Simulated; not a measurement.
# SiO2: Al on a Si site

These are results of DFT PBEsol, scalar-relativistic, plane waves, PAW, not measurements. Run with 420 eV cutoff, 2×2×2 k-mesh, Gaussian smearing of 0.01 eV, collinear spin.

Host crystal, relaxed:

```
Si O
1.0
    -4.48575    4.48575    2.62540
     4.48575   -4.48575    2.62540
     4.48575    4.48575   -2.62540
Si O
4 8
Cartesian
  1.5872 1.5872 0.0000
  -2.8986 2.8986 2.6254
  2.8986 -2.8986 2.6254
  2.8986 2.8986 2.6254
  2.2429 2.2429 1.3127
  2.2429 -2.2429 1.3127
  -2.2429 2.2429 1.3127
  2.2429 2.2429 -1.3127
  1.8789 0.0000 0.0000
  0.0000 7.0926 0.0000
  0.0000 1.8789 0.0000
  7.0926 0.0000 0.0000
```

Supercell of 36 atoms, rows in host cell vectors: 0 1 1; 1 0 1; 1 1 -1. Atoms relax at the host's cell, keeping the symmetry that the supercell leaves at the site. The cell is small, so energies carry finite-size errors of tenths of an eV. The host's Kohn–Sham gap is 5.48 eV.

Defect: Al on a Si site at (0.177, 0.177, 0.354) of the host cell, charge 0.

Question: Give the relaxed supercell.

Answer:
```
Al Si O
1.0
     8.97150    0.00000    0.00000
     0.00000    8.97150    0.00000
    -4.48575   -4.48575    7.87621
Al Si O
1 11 24
Direct
  0.17866 0.17866 0.00000
  0.51288 0.51288 0.67464
  0.83824 0.83824 0.32536
  0.84477 0.49204 0.33578
  0.17778 0.81665 0.00000
  0.50899 0.15626 0.66422
  0.49204 0.84477 0.33578
  0.81665 0.17778 0.00000
  0.15626 0.50899 0.66422
  0.49804 0.49804 0.34697
  0.82556 0.82556 0.00000
  0.15107 0.15107 0.65303
  0.34752 0.34752 0.17422
  0.67009 0.67009 0.83381
  0.99163 0.99163 0.49680
  0.01486 0.51486 0.50000
  0.32571 0.81747 0.16690
  0.65057 0.15881 0.83310
  0.51486 0.01486 0.50000
  0.81747 0.32571 0.16690
  0.15881 0.65057 0.83310
  0.17329 0.17329 0.82578
  0.49483 0.49483 0.50320
  0.83628 0.83628 0.16619
  0.86761 0.65852 0.31759
  0.21917 0.98958 0.00000
  0.55002 0.34093 0.68241
  0.68253 0.47303 0.36194
  0.00032 0.78975 0.00000
  0.32059 0.11109 0.63806
  0.65852 0.86761 0.31759
  0.98958 0.21917 0.00000
  0.34093 0.55002 0.68241
  0.47303 0.68253 0.36194
  0.78975 0.00032 0.00000
  0.11109 0.32059 0.63806
```
Around the defect: 2 O at 1.72 Å, 2 O at 1.74 Å. The run ended with a moment of 1.00 μB, which may not be the ground spin state.

This form isn't the usual stable structure of the compound.

Wall-clock times with 36 atoms in the input, where recorded: PBEsol single point, 9.9 s; PBEsol relaxation, 3.3 min. They ran on 4 threads (processor not recorded). The times give a sense of scale, and aren't a controlled comparison. The program was a development build.
